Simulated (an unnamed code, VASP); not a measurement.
**SnS2 (Berndtite-2T) in VASP and in the unnamed code**

File INCAR:

```
  ALGO = Normal
  EDIFF = 1E-7
  ENCUT = 520
  GGA = PE
  ISIF = 2
  ISMEAR = -1
  LASPH = True
  LCHARG = False
  LREAL = False
  LWAVE = False
  NBANDS = 20
  NELM = 100
  PREC = Accurate
  SIGMA = 0.05
```

File KPOINTS:

```
k-points
0
Gamma
  8 8 5
```

Contents of POSCAR:

```
SnS2
1.0
    3.6390000000      0.0000000000      0.0000000000
   -1.8195000000      3.1514664444      0.0000000000
    0.0000000000      0.0000000000      5.8680000000
Sn S
1 2
Direct
   -0.0098440000     -0.0114760000      0.0045100000
    0.6603150000      0.3325520000      0.7489740000
    0.3361340000      0.6677450000      0.2445990000
```

The input input.yaml:

```yaml
crystal:
  lattice:
    - [3.639, 0.0, 0.0]
    - [-1.8195, 3.1514664444, 0.0]
    - [0.0, 0.0, 5.868]
  atoms:
    - { symbol: Sn, position: [-0.009844, -0.011476, 0.00451] }
    - { symbol: S, position: [0.660315, 0.332552, 0.748974] }
    - { symbol: S, position: [0.336134, 0.667745, 0.244599] }
hamiltonian:
  xc: pbe
  pseudopotentials: { kind: paw }
kpoints:
  mp_grid: { grid: [8, 8, 5] }
scf:
  occupations: { method: fermi_dirac, width: 0.05 }
output:
  forces: true
  stress: true
  eigenvalues: true
  write_density: true
  write_potential: true
  elf: true
  volumetric_format: npy
```

Change from the starting cell: atoms moved at random, drawn with an rms of 0.05 Å.

Alike in both runs: task single point; functional PBE; k mesh 8 × 8 × 5; occupations fermi-dirac, width 0.05 eV; no spin polarisation.

|  | VASP | unnamed code |
| --- | --- | --- |
| version | VASP 6.6.1 | unnamed code |
| potentials or method | VASP PAW PBE potentials, release 64 (Sn_d, S) | unnamed-code PAW |
| plane-wave cutoff (eV) | 520 | 420 |
| valence electrons in the cell | 26 | 26 |

|  | VASP | unnamed code | unnamed code less VASP |
| --- | --- | --- | --- |
| gap on the k mesh at the Fermi level (eV) | 1.47 | 1.45 | -0.013 |
| least direct gap on the mesh (eV) | 1.94 | 1.94 | 0.000 |
| pressure (GPa) | 4.9 | 5.0 | +0.14 |
| largest component of the traceless stress (GPa) | 0.54 | 0.55 | +0.008 |
| rms of the force components (eV/Å) | 0.413 | 0.415 | +0.0017 |

Atom by atom the forces differ by 0.004 eV/Å (rms over components). The functional is the same, so the differences come from potentials, cutoffs and numerics.

Caveats: spin-orbit coupling is left out, which moves the levels of the heavy elements; an odd mesh through Γ misses points on the zone boundary, where band edges often lie (VASP); odd divisions of the mesh miss points on the zone boundary, where band edges often lie, so the gap on the mesh can be too wide (unnamed code).

How long it took:

- unnamed code: 17 s of wall time on 1 thread of an Intel Xeon at 2.3 GHz, started by `dft run input.yaml --threads 1 --pin off --max-ram 3584MiB --backend cpu --events-out ev --progress --plain --runs-dir out`.

Each time is that of a single run on a host shared with other jobs, which can slow it. A time includes anything else that the run computed. The unnamed code was a development build. These times show the scale of the cost.
